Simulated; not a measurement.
Theory: DFT PBE, scalar-relativistic, plane waves, PAW. Settings: cutoff 420 eV, Γ-centred meshes no coarser than 0.19 Å⁻¹ for metals and 0.3 Å⁻¹ for insulators (2π included), Gaussian smearing.

All energies are static (0 K, no zero-point motion). Larger cells and other orderings weren't all tried, so the list isn't exhaustive. No run is spin-polarised.

Problem. Which of these relaxed structures of Rb₂ZnF₄ is the lowest in energy?
A.

```
Rb Zn F
1.0
     6.54529    0.00000    0.00000
     0.00000    6.54529    0.00000
     0.00000    0.00000    3.70839
Rb Zn F
2 1 4
Direct
  0.50000 0.00000 0.50000
  0.00000 0.50000 0.50000
  0.00000 0.00000 0.00000
  0.20994 0.20994 0.00000
  0.79006 0.20994 0.00000
  0.79006 0.79006 0.00000
  0.20994 0.79006 0.00000
```

B.

```
Rb Zn F
1.0
    -2.11685    2.11685    6.92947
     2.11685   -2.11685    6.92947
     2.11685    2.11685   -6.92947
Rb Zn F
2 1 4
Cartesian
  0.0000 0.0000 4.9180
  0.0000 0.0000 8.9409
  0.0000 0.0000 0.0000
  0.0000 0.0000 2.0320
  0.0000 0.0000 11.8270
  0.0000 2.1168 0.0000
  2.1168 0.0000 0.0000
```

Solution. B. The I4/mmm (No. 139) one; the other lies 105 meV/atom higher.

Wall time of the runs, where recorded: PBE relaxation (2 atoms), 25 s on one thread; PBE cell relaxation (4 runs, 2 to 7 atoms), 37 to 60 s each on 1 to 2 threads. They ran on Arm Neoverse V1 (where recorded). The times give a sense of scale, and aren't a controlled comparison. Some hosts were shared with other jobs. The program was a development build.
